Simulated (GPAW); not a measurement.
**BaPbO3: relaxation of cell and atoms with PBEsol**

Crystal: BaPbO3.

```
CELL_PARAMETERS angstrom
4.36222 0.00000 0.00000
0.00000 4.36222 0.00000
0.00000 0.00000 4.36222
ATOMIC_POSITIONS crystal
Pb 0.00000 0.00000 0.00000
Ba 0.50000 0.50000 0.50000
O 0.50000 0.00000 0.00000
O 0.00000 0.00000 0.50000
O 0.00000 0.50000 0.00000
```

The cell comes from a database or a generator and needn't be the stable form of this composition.

```yaml
Program: GPAW 26.7.0
Task: relaxation of cell and atoms
Functional: PBEsol
Potentials_or_basis: PAW data sets generated in the run's folder for this functional
Cutoff: 800 eV
Basis: pw
k_mesh: 5 × 5 × 5
Occupations: fermi-dirac, width 0.05 eV
Spin: no spin polarisation
Target_pressure: 2 GPa
Maxiter: 150
Optimizer: BFGS
Fmax: 0.02 eV/Å
Max_steps: 60
Target_pressure: 2 GPa
Convergence: density=1e-05 forces=0.0001
```

| Item | Value |
| --- | --- |
| Relaxed volume | 15.41 Å³/atom |
| Relaxed cell | a = 4.255 Å, b = 4.255 Å, c = 4.255 Å, α = 90.00°, β = 90.00°, γ = 90.00° |
| Space group after relaxing (to 0.05 Å) | Pm-3m (No. 221) |
| Energy change on relaxing (the enthalpy is what falls) | -17.2 meV/atom |
| Ionic steps | 4 |
| Pressure after relaxing | 1.9 GPa |
| Band gap on the k mesh | none (metal or under the smearing width) |

Step by step:
```
step  energy change (eV)  largest force (eV/Å)  pressure (GPa)  volume (Å³)
   1              0.0000                0.0000           -6.09        83.01
   2             -0.0210                0.0000           -5.45        82.41
   3             -0.0737                0.0000            3.17        76.29
   4             -0.0861                0.0000            1.88        77.04
```

Final structure:
```cif
data_structure
_symmetry_space_group_name_H-M 'P 1'
_symmetry_Int_Tables_number 1
_cell_length_a 4.2551
_cell_length_b 4.2551
_cell_length_c 4.2551
_cell_angle_alpha 90.000
_cell_angle_beta 90.000
_cell_angle_gamma 90.000
_cell_volume 77.04
loop_
_atom_site_label
_atom_site_type_symbol
_atom_site_fract_x
_atom_site_fract_y
_atom_site_fract_z
_atom_site_occupancy
Pb1 Pb 0.00000 0.00000 0.00000 1
Ba1 Ba 0.50000 0.50000 0.50000 1
O1 O 0.50000 0.00000 0.00000 1
O2 O 0.00000 0.00000 0.50000 1
O3 O 0.00000 0.50000 0.00000 1
```

Levels at points of the mesh, in eV from the Fermi level:
```
           k point  band 19  band 20  band 21  band 22  band 23  band 24
(0.00, 0.00, 0.00)    -1.07    -0.70    -0.70    -0.70     4.57     4.57
```

Wall time 100 s on 1 thread of Arm Neoverse V2, with other jobs on the host, peak memory 0.26 GiB.

Caveat: the real-space grid changes only in steps as the cell moves. Spin-orbit coupling is left out, which matters for the levels of Ba, Pb.
